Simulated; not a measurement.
Calculated gradients and hyperfine constants around a point defect for HfO2 with an O vacancy

Defect: an O vacancy, cell charge +1, 23 atoms; a supercell of HfO2 (baddeleyite type, P2_1/c) built from a computed structure from the Materials Project (it need not be an observed phase), with all atoms left at the host's positions.

```
Hf O
1.0
    -0.87617    5.15064    5.20295
     4.21801    0.00000    5.20295
     5.09418    5.15064    0.00000
Hf O
8 15
Cartesian
  0.7864 2.3593 3.6832
  5.0044 7.5100 8.8862
  2.9935 4.9347 4.1212
  8.0877 4.9347 4.1212
  3.4316 2.7913 1.5197
  7.6496 7.9420 6.7227
  0.3484 5.3666 6.2847
  5.4425 5.3666 6.2847
  6.5190 3.8245 5.0915
  2.3551 1.2492 2.7129
  6.5731 6.3998 7.9159
  1.9171 6.4768 5.3144
  7.0112 6.4768 5.3144
  1.8629 3.9015 2.4900
  6.0809 9.0521 7.6930
  0.0449 1.7036 1.8015
  4.2629 6.8543 7.0045
  4.6112 4.2789 0.7999
  3.7351 4.2789 6.0029
  4.1731 3.4470 3.4014
  8.3911 8.5977 8.6044
  4.7010 6.0223 4.4030
  3.8248 6.0223 9.6060
```

Atoms are numbered from 1 in the order listed; like atoms form one site, named after its first atom.

The vacancy sits at fractional position (0.6366, 0.3420, 0.1060).

Level of theory: DFT, PBE, plane waves and PAW, scalar-relativistic, collinear spin, 420 eV cutoff, Γ-centred 3×3×3 k-points, Fermi–Dirac smearing 0.01 eV, cell charge +1. Start moments as typed (μB): 0.5 0 0.5 0 0 0.5 0.5 0 0 0 0 0 0 0 0 0 0 0 0 0 0 0 0 by atom.

C_Q = eQV_zz/h, which is 24.18 MHz for Q = 1 b and V_zz = 10²¹ V/m²; η = (V_xx − V_yy)/V_zz.

Moments used: Q(177Hf) = 3365 mb; Q(17O) = -25.58 mb.

A_iso = (2μ₀/3) g_e μB g_N μN ρ_s(0)/(2S h), the Fermi-contact part, from the all-electron spin density at the nucleus; none is given for heavy atoms that carry spin.

The last gradient column comes from a run on the pure host: its own cell of 12 atoms at the same lattice, PBE, 6×5×5 k-points, atoms as given. Small differences can come from the two k-meshes. The host run has forces up to 0.2 eV/Å, so its positions are off equilibrium and its gradients hang on them. Its pressure is 9 GPa.

**Question.** List the sites by distance from the defect with their parameters.

**Answer.** The cell carries 1 unpaired electron (S = 1/2).

```json
{"site": "Hf1", "atoms alike": "1", "distance (Å)": "2.13", "V_zz (10²¹ V/m²)": "32.4", "η": "0.44", "C_Q (MHz)": "2633", "V_zz (η) in the pure host": "12.13 (0.12)", "m (μB)": "0.03", "A_iso (MHz)": "–"}
{"site": "Hf3", "atoms alike": "1", "distance (Å)": "2.15", "V_zz (10²¹ V/m²)": "31.0", "η": "0.28", "C_Q (MHz)": "2524", "V_zz (η) in the pure host": "12.13 (0.12)", "m (μB)": "0.04", "A_iso (MHz)": "–"}
{"site": "Hf7", "atoms alike": "1", "distance (Å)": "2.23", "V_zz (10²¹ V/m²)": "33.7", "η": "0.15", "C_Q (MHz)": "2741", "V_zz (η) in the pure host": "12.13 (0.12)", "m (μB)": "0.02", "A_iso (MHz)": "46.2 (177Hf)"}
{"site": "Hf6", "atoms alike": "1", "distance (Å)": "2.24", "V_zz (10²¹ V/m²)": "19.71", "η": "0.82", "C_Q (MHz)": "1603", "V_zz (η) in the pure host": "12.13 (0.12)", "m (μB)": "0.03", "A_iso (MHz)": "–"}
{"site": "O19", "atoms alike": "1", "distance (Å)": "2.52", "V_zz (10²¹ V/m²)": "2.61", "η": "0.63", "C_Q (MHz)": "-1.61", "V_zz (η) in the pure host": "1.15 (0.83)", "m (μB)": "0.03", "A_iso (MHz)": "-7.7 (17O)"}
{"site": "O13", "atoms alike": "1", "distance (Å)": "2.56", "V_zz (10²¹ V/m²)": "2.00", "η": "0.76", "C_Q (MHz)": "-1.24", "V_zz (η) in the pure host": "1.09 (0.73)", "m (μB)": "0.02", "A_iso (MHz)": "-10.3 (17O)"}
{"site": "Hf5", "atoms alike": "1", "distance (Å)": "4.23", "V_zz (10²¹ V/m²)": "12.33", "η": "0.02", "C_Q (MHz)": "1003", "V_zz (η) in the pure host": "12.13 (0.12)", "m (μB)": "0.00", "A_iso (MHz)": "1.9 (177Hf)"}
{"site": "O9", "atoms alike": "1", "distance (Å)": "5.09", "V_zz (10²¹ V/m²)": "1.08", "η": "0.68", "C_Q (MHz)": "-0.669", "V_zz (η) in the pure host": "1.09 (0.73)", "m (μB)": "0.00", "A_iso (MHz)": "-1.5 (17O)"}
```

The nearest sites are listed, then the nearest (where missing) and the farthest of each element: 8 of 23 sites, with |V_zz| up to 12.50 on the others.

Against the pure host, among the host's own atoms, the gradient tensor moves most on Hf1 at 2.13 Å, by 33.3 along its most changed direction (V_zz from 12.13 to 32.4, now along another axis); on O9, the farthest listed (5.09 Å), it moves by 0.20. On Hf1, Hf6 and O19 the largest value lies along another axis than in the host, so the two V_zz can't be compared directly.

The defect repeats with the cell of 23 atoms, so it feels its images. Hf5 and O9 lie about as near to a second image as to the first, so V_zz and η there (zeros too) aren't those beside a lone defect. A uniform background compensates the cell's charge. Without spin–orbit coupling the gradients at and beside Hf can be off by some per cent, at some sites by more. With a gap of 0.9 eV on this mesh, small gradients can still move by 0.1 × 10²¹ V/m² or more as the k-mesh gets denser. The cell keeps the host's lattice, and with the defect in it the PBE pressure is 10 GPa (in a charged cell this depends on the convention for the mean potential). The neighbours have not yet relaxed around the defect (largest force 1.7 eV/Å), and relaxing can change the values around it severalfold. Semilocal functionals spread defect spins too far and underestimate core polarisation.

Time and hardware: of two timed runs behind this (inputs of 12 to 23 atoms), the shorter took 49 s of wall time and the longer 3.8 min, on 1 to 4 threads of Arm Neoverse N1 or Arm Neoverse V2. Launch command of the longer: `dft run input.yaml --threads 4 --pin off --max-ram 8192MiB --backend cpu --events-out ev --progress --plain --runs-dir out`. The machines were shared, so the times are rough. The program was a development build.
